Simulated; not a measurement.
**TiAl (P-6m2), an elastic constant from a strain scan**

Computed with an electronic-structure code, DFT PBEsol, scalar-relativistic, plane waves, PAW. Settings: plane waves to 420 eV, k-mesh 24×24×14 (Γ-centred), Gaussian smearing 0.15 eV. No spin polarisation. Energies are free energies at this smearing, counted from the undisturbed cell; pressure is positive in compression.

Zero of the scan (relaxed at this level; it needn't be the usual structure):

```
CELL_PARAMETERS angstrom
2.84782 0.00000 0.00000
-1.42391 2.46629 0.00000
0.00000 0.00000 4.61994
ATOMIC_POSITIONS crystal
Ti 0.00000 0.00000 0.00000
Al 0.33333 0.66667 0.50000
```

The cell is strained by ε times the Voigt pattern (1, 1, 0, 0, 0, 0) (xx, yy, zz, yz, xz, xy; engineering shear) with fractional coordinates fixed. The cell holds 2 atoms in V0 = 32.45 Å³. The stress column is τ = (1/V0) dE/dε, got from the stress tensor σ (compression positive) at each point as −det(1 + εP) σ : P(1 + εP)⁻¹, with P the pattern as a tensor.

```
      ε  ΔE (meV/atom)  τ (GPa)
-0.1000        335.287  -75.711
-0.0750        175.486  -51.204
-0.0500         72.707  -30.640
-0.0250         17.168  -13.832
 0.0000          0.000   -0.187
 0.0250         14.213   11.059
 0.0500         54.352   20.348
 0.0750        115.846   27.980
 0.0875        153.377   31.263
 0.1000              ?        ?
```

**Question.** Which combination of elastic constants does this scan measure, and how large is it?

**Answer.** For small ε, τ = τ0 + Kε with K = pᵀCp, which for this pattern is C11 + C22 + 2 C12 in the Cartesian frame shown. The parabola through τ at ε = -0.0250, 0 and 0.0250 has slope K = 498 GPa at zero. The energies per cell, E = NΔE, of the same two points give K = 2[E(ε₊)/ε₊ − E(ε₋)/ε₋]/[(ε₊ − ε₋)V0] = 496 GPa, in agreement.

**Question.** Predict the withheld row at ε = 0.1000 from the harmonic law, and compare.

**Answer.** ΔE = V0(τ0 ε + Kε²/2)/N = 250.167 meV/atom and τ = 49.60 GPa. The calculation gives 194.859 meV/atom and 34.23 GPa: the energy lies 22 % below the harmonic value, as bonds soften when stretched.

In a metal these slopes depend on the k mesh and the smearing.

Cost: 10 runs of about 2.5 core-minutes in all, on Arm Neoverse V2 (shared hosts).